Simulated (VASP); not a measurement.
# MgTe: equation of state in the RPA

MgTe, F-43m (no. 216), 2 atoms in the cell. PBE, RPA total energies; PAW potentials Te_GW, Mg_GW (PBE set).

k mesh of the exchange step: 8 × 8 × 8; Volumes (share of the given one): 0.92, 0.96, 1, 1.04, 1.08.

## Input

INCAR.step1:
```
  ISMEAR = 0
  SIGMA = 0.05
  EDIFF = 1E-8
  PREC = Accurate
  LASPH = True
  LREAL = False
  LCHARG = False
  ENCUT = 250
  GGA = PE
  LWAVE = True
  ALGO = Normal
  KPAR = 4
```

INCAR.step2, as INCAR.step1 but for:
```
- LWAVE = True
- ALGO = Normal
+ ALGO = Eigenval
+ NELM = 1
+ LWAVE = False
+ PRECFOCK = Fast
+ LHFCALC = True
+ AEXX = 1.0
+ ALDAC = 0.0
+ AGGAC = 0.0
+ HFRCUT = -1
```

INCAR.step3:
```
  ISMEAR = 0
  SIGMA = 0.05
  EDIFF = 1E-8
  PREC = Accurate
  LASPH = True
  LREAL = False
  LCHARG = False
  ENCUT = 250
  GGA = PE
  ALGO = ACFDT
  NOMEGA = 10
  LWAVE = False
  PRECFOCK = Fast
  ESF_SPLINES = True
```

KPOINTS.step1:
```
k-points
0
Gamma
  8 8 8
```

KPOINTS.step3:
```
k-points
0
Gamma
  5 5 5
```

POSCAR.step1:
```
MgTe
1.0
    0.0000000000      3.1434059425      3.1434059425
    3.1434059425      0.0000000000      3.1434059425
    3.1434059425      3.1434059425      0.0000000000
Te Mg
1 1
Direct
    0.2500000000      0.2500000000      0.2500000000
    0.0000000000      0.0000000000      0.0000000000
```

POSCAR.step4:
```
MgTe
1.0
    0.0000000000      3.1883178095      3.1883178095
    3.1883178095      0.0000000000      3.1883178095
    3.1883178095      3.1883178095      0.0000000000
Te Mg
1 1
Direct
    0.2500000000      0.2500000000      0.2500000000
    0.0000000000      0.0000000000      0.0000000000
```

POSCAR.step7:
```
MgTe
1.0
    0.0000000000      3.2319988239      3.2319988239
    3.2319988239      0.0000000000      3.2319988239
    3.2319988239      3.2319988239      0.0000000000
Te Mg
1 1
Direct
    0.2500000000      0.2500000000      0.2500000000
    0.0000000000      0.0000000000      0.0000000000
```

POSCAR.step10:
```
MgTe
1.0
    0.0000000000      3.2745300016      3.2745300016
    3.2745300016      0.0000000000      3.2745300016
    3.2745300016      3.2745300016      0.0000000000
Te Mg
1 1
Direct
    0.2500000000      0.2500000000      0.2500000000
    0.0000000000      0.0000000000      0.0000000000
```

POSCAR.step13:
```
MgTe
1.0
    0.0000000000      3.3159841491      3.3159841491
    3.3159841491      0.0000000000      3.3159841491
    3.3159841491      3.3159841491      0.0000000000
Te Mg
1 1
Direct
    0.2500000000      0.2500000000      0.2500000000
    0.0000000000      0.0000000000      0.0000000000
```

Commands (each step's output is kept before the next begins):
```
cat potpaw_PBE.64/Te_GW/POTCAR potpaw_PBE.64/Mg_GW/POTCAR > POTCAR
cp INCAR.step1 INCAR
cp KPOINTS.step1 KPOINTS
cp POSCAR.step1 POSCAR
mpirun -np 4 vasp_std > vasp.out
cp INCAR.step2 INCAR
mpirun -np 4 vasp_std > vasp.out
rm WAVECAR CHG
cp INCAR.step3 INCAR
cp KPOINTS.step3 KPOINTS
mpirun -np 4 vasp_std > vasp.out
rm WAVECAR CHG
cp INCAR.step1 INCAR
cp KPOINTS.step1 KPOINTS
cp POSCAR.step4 POSCAR
mpirun -np 4 vasp_std > vasp.out
cp INCAR.step2 INCAR
mpirun -np 4 vasp_std > vasp.out
rm WAVECAR CHG
cp INCAR.step3 INCAR
cp KPOINTS.step3 KPOINTS
mpirun -np 4 vasp_std > vasp.out
rm WAVECAR CHG
cp INCAR.step1 INCAR
cp KPOINTS.step1 KPOINTS
cp POSCAR.step7 POSCAR
mpirun -np 4 vasp_std > vasp.out
cp INCAR.step2 INCAR
mpirun -np 4 vasp_std > vasp.out
rm WAVECAR CHG
cp INCAR.step3 INCAR
cp KPOINTS.step3 KPOINTS
mpirun -np 4 vasp_std > vasp.out
rm WAVECAR CHG
cp INCAR.step1 INCAR
cp KPOINTS.step1 KPOINTS
cp POSCAR.step10 POSCAR
mpirun -np 4 vasp_std > vasp.out
cp INCAR.step2 INCAR
mpirun -np 4 vasp_std > vasp.out
rm WAVECAR CHG
cp INCAR.step3 INCAR
cp KPOINTS.step3 KPOINTS
mpirun -np 4 vasp_std > vasp.out
rm WAVECAR CHG
cp INCAR.step1 INCAR
cp KPOINTS.step1 KPOINTS
cp POSCAR.step13 POSCAR
mpirun -np 4 vasp_std > vasp.out
cp INCAR.step2 INCAR
mpirun -np 4 vasp_std > vasp.out
rm WAVECAR CHG
cp INCAR.step3 INCAR
cp KPOINTS.step3 KPOINTS
mpirun -np 4 vasp_std > vasp.out
```

## Result

- RPA volume at rest (Å³/atom): 33.79
- RPA bulk modulus (GPa): 38
- PBE volume at rest (Å³/atom): 34.44
- PBE bulk modulus (GPa): 34
- Exact exchange without correlation: volume at rest (Å³/atom): 35.04
- Exact exchange without correlation: bulk modulus (GPa): 39

Energy against volume (meV/atom, each curve from its lowest point):

| Volume (Å³/atom) | PBE | Exact exchange, no correlation | RPA total |
|---|---|---|---|
| 31.06 | 40.9 | 67 | 29.8 |
| 32.41 | 12.8 | 27.3 | 7.3 |
| 33.76 | 0.1 | 6.1 | 0 |
| 35.11 | 0 | 0 | 6 |
| 36.46 | 10.1 | 6.5 | 22.5 |

VASP 6.6.1 took 853 s on 4 cores (AMD EPYC 9R45 (Zen 5)), a shared host.
